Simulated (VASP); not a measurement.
AlIr:

```
CELL_PARAMETERS angstrom
2.99455 0.00000 0.00000
0.00000 2.99455 0.00000
0.00000 0.00000 2.99455
ATOMIC_POSITIONS crystal
Al 0.00000 0.00000 0.00000
Ir 0.50000 0.50000 0.50000
```

The cell comes from a database or a generator and needn't be the stable form of this composition.

| Quantity | Value |
| --- | --- |
| Program | VASP 6.6.1 |
| Task | relaxation of cell and atoms |
| Functional | PBE |
| Potentials or basis | VASP PAW PBE potentials, release 64 (Al, Ir) |
| Cutoff | 600 eV |
| k mesh | 14 × 14 × 14 |
| Occupations | gaussian, width 0.1 eV |
| Spin | no spin polarisation |

At the start: pressure 5.3 GPa; volume 13.43 Å³/atom.

Task: How do energy, volume and symmetry change on relaxing?

Result: Over 3 steps the energy falls by 4.8 meV/atom and the volume is 13.73 Å³/atom (+2.2 %); space group Pm-3m (No. 221, to 0.05 Å).

Step by step:
| step | energy change (eV) | largest force (eV/Å) | pressure (GPa) | volume (Å³) |
| --- | --- | --- | --- | --- |
| 1 | 0.0000 | 0.0000 | 5.32 | 26.85 |
| 2 | 0.0241 | 0.0000 | -8.79 | 28.62 |
| 3 | -0.0096 | 0.0000 | -0.05 | 27.45 |

Final structure:
```
Al Ir
1.0
     3.01668    0.00000    0.00000
     0.00000    3.01668    0.00000
     0.00000    0.00000    3.01668
Al Ir
1 1
Direct
  0.00000 0.00000 0.00000
  0.50000 0.50000 0.50000
```

Run time: the PBE cell relaxation behind this (2 atoms in its input) needed 28 s of wall time on one MPI rank of AMD EPYC 9R45 (Zen 5). Command: `mpirun -np 1 vasp_std > vasp.out`. The host was shared with other jobs, which can slow a run.
